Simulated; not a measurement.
# ScAg: a single-point run

Wanted: a converged single-point run for ScAg, and a check of what comes out. The structure is shown as the input types it.

Method: DFT, PBEsol, PAW with the program's default frozen-core files, scalar-relativistic.

## Step 1: The system as given

Symmetry: Pm-3m, No. 221, cubic system. Conventional cell: a = 3.412 Å, b = 3.412 Å, c = 3.412 Å, α = 90.00°, β = 90.00°, γ = 90.00°. Sc (site symmetry m-3m) is surrounded by 8 Ag at 2.95 Å. Ag (site symmetry m-3m) is surrounded by 8 Sc at 2.95 Å.

Coordinates:

```
CELL_PARAMETERS angstrom
3.41200 0.00000 0.00000
0.00000 3.41200 0.00000
0.00000 0.00000 3.41200
ATOMIC_POSITIONS crystal
Sc 0.50000 0.50000 0.50000
Ag 0.00000 0.00000 0.00000
```

## Step 2: The run

input.yaml

```yaml
crystal:
  lattice:
    - [3.412, 0.0, 0.0]
    - [0.0, 3.412, 0.0]
    - [0.0, 0.0, 3.412]
  atoms:
    - { symbol: Sc, position: [0.5, 0.5, 0.5] }
    - { symbol: Ag, position: [0.0, 0.0, 0.0] }
kpoints:
  mp_grid: { grid: [11, 10, 12] }
  band_path:
    path:
      - [0.0, 0.0, 0.0]
      - [0.0, 0.5, 0.0]
      - [0.5, 0.5, 0.0]
      - [0.0, 0.0, 0.0]
      - [0.5, 0.5, 0.5]
      - [0.0, 0.5, 0.0]
      - [0.5, 0.5, 0.5]
      - [0.5, 0.5, 0.0]
    npoints: 6
scf:
  occupations: { method: fermi_dirac, width: 0.05 }
  max_iter: 80
hamiltonian:
  xc: pbesol
  pseudopotentials: { kind: paw }
output:
  forces: true
  stress: true
  eigenvalues: true
  populations: true
```

Run with:

```console
$ dft run input.yaml --threads 1 --pin off --max-ram 2048MiB --backend cpu --events-out ev --progress --plain --runs-dir out
```

What happens when this is run?

This run ends as converged, with warnings (symmetry narrowed by mesh). Its log warns: «crystal.symmetry: narrowed to the stabiliser of the k-point mesh — unitary ops 48 → 8; excluded 40 operations that carry a point of the 11×10×12 mesh (shift [0, 0 ...»

Look at the input: kpoints.mp_grid.grid is [11, 10, 12]. The risk: uneven k-mesh. It still converged here, which does not make the setting sound.

Run again and compare: set kpoints.mp_grid.grid to [11, 11, 11].

Timing: of two timed runs behind this (inputs of 2 atoms), the shorter took 3.2 s of wall time and the longer 7.9 s, on one thread of Intel Xeon Platinum 8488C (Sapphire Rapids). The hosts were shared with other jobs. The program was a development build.
